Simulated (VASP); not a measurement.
# FeNi (Tetrataenite) (P4/mmm) in VASP: a series of runs

Runs on FeNi (Tetrataenite). Level: PBE. Tasks: single point.

Everything below comes from runs of VASP 6.6.1. Logs are shortened: lines on timing, memory, paths and dates and some standing lists are left out, and cuts for length are marked.

## 1. The crystal as given

Symmetry: P4/mmm, No. 123, tetragonal system. Conventional cell: a = 2.533 Å, b = 2.533 Å, c = 3.582 Å, α = 90.00°, β = 90.00°, γ = 90.00°. Ni (site symmetry 4/mmm) is surrounded by 8 Fe at 2.53 Å and 4 Ni at 2.53 Å. Fe (site symmetry 4/mmm) is surrounded by 8 Ni at 2.53 Å and 4 Fe at 2.53 Å.

## 2. Single point, PBE, collinear spin, ferromagnetic start

INCAR reads:

```
SYSTEM = FeNi
PREC = Accurate
ENCUT = 460
EDIFF = 1E-6
ISMEAR = 0
SIGMA = 0.15
LREAL = .False.
LASPH = .True.
NELM = 100
ALGO = Normal
ISIF = 2
LWAVE = .False.
LCHARG = .False.
ISPIN = 2
MAGMOM = 1 3
LORBIT = 11
LMAXMIX = 4
GGA = PE
NBANDS = 20
ADDGRID = .False.
```

KPOINTS reads:

```
Automatic mesh
0
Gamma
  8 8 6
  0 0 0
```

POSCAR reads:

```
FeNi
1.0
    2.5330000000      0.0000000000      0.0000000000
    0.0000000000      2.5330000000      0.0000000000
    0.0000000000      0.0000000000      3.5820000000
Ni Fe
1 1
Direct
    0.5339710000      0.5117440000      0.5320560000
   -0.0338950000     -0.0032900000      0.0206200000
```

Potentials or basis: VASP PAW PBE potentials, release 64 (Ni, Fe).

On the command line:

```
> cat potpaw_PBE.64/Ni/POTCAR potpaw_PBE.64/Fe/POTCAR > POTCAR
> mpirun -np 1 vasp_std > vasp.out
```

OUTCAR:

```text
SYSTEM = FeNi
   PREC = Accurate
   ENCUT = 460
   EDIFF = 1E-6
   ISMEAR = 0
   LREAL = .False.
   LASPH = .True.
   NELM = 100
   ISIF = 2
   ISPIN = 2
   LORBIT = 11
   GGA = PE

 Found    196 irreducible k-points:

 Following reciprocal coordinates:
            Coordinates               Weight
  0.000000  0.000000  0.000000      1.000000
  0.125000  0.000000  0.000000      2.000000
  0.000000  0.125000  0.000000      2.000000
  0.250000  0.000000  0.000000      2.000000
  0.000000  0.250000  0.000000      2.000000
  0.375000  0.000000  0.000000      2.000000
   k-points           NKPTS =    196   k-points in BZ     NKDIM =    196   number of bands    NBANDS=     20
   number of dos      NEDOS =    301   number of ions     NIONS =      2
   total plane-waves  NPLWV =   9072
   dimension x,y,z NGX =    18 NGY =   18 NGZ =   28
   dimension x,y,z NGXF=    36 NGYF=   36 NGZF=   56
   ions per type =               1   1
   NGX,Y,Z   is equivalent  to a cutoff of  11.81, 11.81, 13.00 a.u.
   NGXF,Y,Z  is equivalent  to a cutoff of  23.63, 23.63, 25.99 a.u.
 SYSTEM =  FeNi
   PREC   = accura    normal or accurate (medium, high low for compatibility)
   ISTART =      0    job   : 0-new  1-cont  2-samecut
   ICHARG =      2    charge: 1-file 2-atom 10-const
   ISPIN  =      2    spin polarized calculation?
   LNONCOLLINEAR =      F non collinear calculations
   LSORBIT =      F    spin-orbit coupling
   LASPH  =      T    aspherical Exc in radial PAW
   ENCUT  =  460.0 eV  33.81 Ry    5.81 a.u.   4.43  4.43  6.26*2*pi/ulx,y,z
   NELM   =    100;   NELMIN=  2; NELMDL= -5     # of ELM steps
   EDIFF  = 0.1E-05   stopping-criterion for ELM
   LREAL  =      F    real-space projection
   EDIFFG = 0.1E-04   stopping-criterion for IOM
   NSW    =      0    number of steps for IOM
   IBRION =     -1    ionic relax: 0-MD 1-quasi-New 2-CG
   NFREE  =      0    steps in history (QN), initial steepest desc. (CG)
   ISIF   =      2    stress and relaxation
   ISYM   =      2    0-nonsym 1-usesym 2-fastsym
   POTIM  = 0.5000    time-step for ionic-motion
   TEBEG  =    0.0;   TEEND  =   0.0 temperature during run
   PSTRESS=    0.0 pullay stress
   NELECT =      18.0000    total number of electrons
   NUPDOWN=      -1.0000    fix difference up-down
   EMIN   =  10.00;   EMAX   =-10.00  energy-range for DOS
   EFERMI =   0.00;   METHOD = LEGACY
   ISMEAR =     0;   SIGMA  =   0.15  broadening in eV -4-tet -1-fermi 0-gaus
   EFERMI_NEDOS =   21; number of points for ismear=-14 and -15
   IALGO  =     38    algorithm
   IMIX   =      4    mixing-type and parameters
     AMIX     =   0.40;   BMIX     =  1.00
     AMIX_MAG =   1.60;   BMIX_MAG =  1.00
  volume/ion in A,a.u.               =      11.49        77.55
  Fermi-wavevector in a.u.,A,eV,Ry     =   1.509039  2.851669 30.983152  2.277197
  Thomas-Fermi vector in A             =   2.619414
   LORBIT       =     11    0 simple, 1 ext, 2 COOP (PROOUT), +10 PAW based schemes
   GGA     = PE    functional components
   LHFCALC =     F    Hartree Fock is set to
   AEXX    =    0.0000 exact exchange contribution
   IVDW    =     0    specifies the selected vdW correction
   LEPSILON=     F    determine dielectric tensor
   LRPA    =     F    only Hartree local field effects (RPA)
 spin polarized calculation
 Gauss-broadening in eV      SIGMA  =   0.15
  energy-cutoff  :      460.00
  volume of cell :       22.98
 maximum number of plane-waves:       537
 NGX is ok and might be reduce to    18
   NGX =  9   NGY =  9   NGZ = 13

 number of electron      18.0000010 magnetization       3.3361544

 Free energy of the ion-electron system (eV)
  ---------------------------------------------------
  ext. energy  EPLUGINS =         0.00000000
  ---------------------------------------------------
  free energy    TOTEN  =       -13.78181824 eV

  energy without entropy =      -13.76521530  energy(sigma->0) =      -13.77351677

 E-fermi :   7.3078     XC(G=0): -12.9816

 val. band max:        7.3073200332   @ k =  -0.3750   0.5000   0.1667
 cond. band min:       7.3089945358   @ k =   0.5000   0.5000   0.3333
 fundamental gap:      0.0016745026
 Fermi energy:         7.3077971553

 spin component 1

 k-point     1 :       0.0000    0.0000    0.0000
  band No.  band energies     occupation
      1      -1.3518      1.00000
      2       2.3648      1.00000
      3       3.0305      1.00000
      4       4.7434      1.00000
      5       4.7666      1.00000
      6       4.8751      1.00000
[... 12 lines left out ...]
     19      33.9184      0.00000
     20      33.9636      0.00000

 k-point     2 :       0.1250    0.0000    0.0000
  band No.  band energies     occupation
      1      -0.9581      1.00000
      2       2.5561      1.00000
      3       3.1778      1.00000
      4       4.7288      1.00000
      5       4.8280      1.00000
      6       4.9006      1.00000
[... 12 lines left out ...]
     19      32.4886      0.00000
     20      32.7054      0.00000

 k-point     3 :       0.0000    0.1250    0.0000
  band No.  band energies     occupation
      1      -0.9569      1.00000
      2       2.5705      1.00000
      3       3.1646      1.00000
      4       4.6220      1.00000
      5       4.8515      1.00000
      6       4.9368      1.00000
[... 12 lines left out ...]
     19      32.1783      0.00000
     20      32.8067      0.00000

 k-point     4 :       0.2500    0.0000    0.0000
  band No.  band energies     occupation
      1       0.1542      1.00000
      2       3.0207      1.00000
      3       3.5363      1.00000
      4       4.4138      1.00000
      5       5.0092      1.00000
      6       5.0350      1.00000
[... 12 lines left out ...]
     19      33.4550      0.00000
     20      34.8828      0.00000

 k-point     5 :       0.0000    0.2500    0.0000
  band No.  band energies     occupation
      1       0.1598      1.00000
      2       3.0666      1.00000
      3       3.4986      1.00000
      4       4.3267      1.00000
      5       4.8906      1.00000
      6       4.9504      1.00000
[... 12 lines left out ...]
     19      33.5844      0.00000
     20      34.8187      0.00000

 k-point     6 :       0.3750    0.0000    0.0000
  band No.  band energies     occupation
      1       1.7232      1.00000
      2       3.5154      1.00000
      3       3.7901      1.00000
      4       4.0461      1.00000
      5       4.6095      1.00000
      6       4.9001      1.00000
[... 12 lines left out ...]
     19      32.4239      0.00000
     20      33.1418      0.00000

 [... further k-points ...]

 spin component 2

 k-point     1 :       0.0000    0.0000    0.0000
  band No.  band energies     occupation
      1      -1.2547      1.00000
      2       3.5276      1.00000
      3       4.2441      1.00000
      4       6.0029      1.00000
      5       6.1094      1.00000
      6       6.4517      1.00000
[... 12 lines left out ...]
     19      34.2083      0.00000
     20      34.2132      0.00000

 k-point     2 :       0.1250    0.0000    0.0000
  band No.  band energies     occupation
      1      -0.8595      1.00000
      2       3.7362      1.00000
      3       4.3722      1.00000
      4       5.9268      1.00000
      5       6.0745      1.00000
      6       6.5844      1.00000
[... 12 lines left out ...]
     19      32.7691      0.00000
     20      33.0132      0.00000

 k-point     3 :       0.0000    0.1250    0.0000
  band No.  band energies     occupation
      1      -0.8584      1.00000
      2       3.7474      1.00000
      3       4.3631      1.00000
      4       5.8346      1.00000
      5       6.1596      1.00000
      6       6.5323      1.00000
[... 12 lines left out ...]
     19      32.5978      0.00000
     20      33.0330      0.00000

 k-point     4 :       0.2500    0.0000    0.0000
  band No.  band energies     occupation
      1       0.2694      1.00000
      2       4.2521      1.00000
      3       4.6491      1.00000
      4       5.5002      1.00000
      5       6.2416      1.00000
      6       6.5321      1.00000
[... 12 lines left out ...]
     19      33.5010      0.00000
     20      34.9455      0.00000

 k-point     5 :       0.0000    0.2500    0.0000
  band No.  band energies     occupation
      1       0.2740      1.00000
      2       4.2905      1.00000
      3       4.6218      1.00000
      4       5.4371      1.00000
      5       6.2309      1.00000
      6       6.4024      1.00000
[... 12 lines left out ...]
     19      33.6398      0.00000
     20      34.8804      0.00000

 k-point     6 :       0.3750    0.0000    0.0000
  band No.  band energies     occupation
      1       1.9279      1.00000
      2       4.6209      1.00000
      3       4.8580      1.00000
      4       5.0925      1.00000
      5       6.2235      1.00000
      6       6.2766      1.00000
[... 12 lines left out ...]
     19      32.5182      0.00000
     20      33.5254      0.00000

 [... further k-points ...]

------------------------ aborting loop because EDIFF is reached ----------------------------------------

  FORCE on cell =-STRESS in cart. coord.  units (eV):
  Direction    XX          YY          ZZ          XY          YZ          ZX
  --------------------------------------------------------------------------------------
  -------------------------------------------------------------------------------------
  Total       -0.3006053     -0.1747127      0.0589334      0.0263377      0.0329267      0.1355346
  in kB      -20.9561381    -12.1797726      4.1084322      1.8360870      2.2954206      9.4485397
  external PRESSURE =      -9.6758262 kB  Pullay stress =       0.0000000 kB

 VOLUME and BASIS-vectors are now :
 -----------------------------------------------------------------------------
  energy-cutoff  :      460.00
  volume of cell :       22.98
      direct lattice vectors                 reciprocal lattice vectors
     2.533000000  0.000000000  0.000000000     0.394788788  0.000000000  0.000000000
     0.000000000  2.533000000  0.000000000     0.000000000  0.394788788  0.000000000
     0.000000000  0.000000000  3.582000000     0.000000000  0.000000000  0.279173646

 POSITION                                       TOTAL-FORCE (eV/Angst)
 -----------------------------------------------------------------------------------
      1.35255      1.29625      1.90582        -0.715597     -0.165267     -0.359017
      2.44714      2.52467      0.07386         0.715597      0.165267      0.359017
 -----------------------------------------------------------------------------------
    total drift:                                0.000428      0.000396      0.000527

  FREE ENERGIE OF THE ION-ELECTRON SYSTEM (eV)
  ---------------------------------------------------
  free  energy   TOTEN  =       -13.7818182385 eV

  energy  without entropy=      -13.7652153024  energy(sigma->0) =      -13.77351677

 total charge

# of ion       s       p       d       tot
------------------------------------------
    1        0.512   0.516   8.308   9.336
    2        0.470   0.491   6.178   7.139
--------------------------------------------------
tot          0.982   1.007  14.487  16.475

 magnetization (x)

# of ion       s       p       d       tot
------------------------------------------
    1       -0.028  -0.060   0.743   0.655
    2        0.002  -0.019   2.706   2.689
--------------------------------------------------
tot         -0.026  -0.080   3.450   3.344
```

Wall time 63 s (1 thread of Intel Xeon 6975P-C (Granite Rapids), shared host); peak memory 0.23 GiB.

The run converged, but some of its settings lie outside the range that counts as converged, so its numbers aren't taken as properties of the crystal.

What came out:

* Free energy: -13.7818 eV
* Pressure: -1.0 GPa
* Largest force: 0.817 eV/Å
* Band gap on the k mesh: none (metal or under the smearing width)
* Net moment: 3.34 μB per cell
* Site moments: Ni +0.66; Fe +2.69 μB
* Valence electrons inside the program's atomic spheres: Ni 9.34; Fe 7.14

## 3. Single point, PBE, collinear spin, ferromagnetic start

Changes to INCAR since step 2:

```diff
@@ -5,3 +5,3 @@
 ISMEAR = 0
-SIGMA = 0.15
+SIGMA = 0.4
 LREAL = .False.
```

KPOINTS is that of step 2.

POSCAR reads:

```
FeNi
1.0
    2.5330000000      0.0000000000      0.0000000000
    0.0000000000      2.5330000000      0.0000000000
    0.0000000000      0.0000000000      3.5820000000
Ni Fe
1 1
Direct
    0.5000000000      0.5000000000      0.5000000000
    0.0000000000      0.0000000000      0.0000000000
```

Potentials or basis: VASP PAW PBE potentials, release 64 (Ni, Fe).

On the command line:

```
> cat potpaw_PBE.64/Ni/POTCAR potpaw_PBE.64/Fe/POTCAR > POTCAR
> mpirun -np 1 vasp_std > vasp.out
```

Wall time 31 s (1 thread of Intel Xeon 6975P-C (Granite Rapids), shared host); peak memory 0.16 GiB.

The run converged, but some of its settings lie outside the range that counts as converged, so its numbers aren't taken as properties of the crystal.

Results:

```
Free energy                                           : -13.9006 eV
Pressure                                              : -2.3 GPa
Band gap on the k mesh                                : none (metal or under the smearing width)
Net moment                                            : 3.31 μB per cell
Site moments                                          : Ni +0.64; Fe +2.68 μB
Valence electrons inside the program's atomic spheres : Ni 9.32; Fe 7.13
```

## 4. For comparison

An earlier run on the cell as given: functional PBE; potentials or basis VASP PAW PBE potentials, release 64 (Ni, Fe); cutoff 520 eV; k mesh 10 × 10 × 8; occupations fermi-dirac, width 0.05 eV; collinear spin, ferromagnetic start; starting moments [1.0, 3.0] μB.

* Pressure: -2.6 GPa
* Band gap on the k mesh: none (metal or under the smearing width)
* Net moment: 3.31 μB per cell
* Site moments: Ni +0.64; Fe +2.69 μB
* Valence electrons inside the program's atomic spheres: Ni 9.32; Fe 7.12
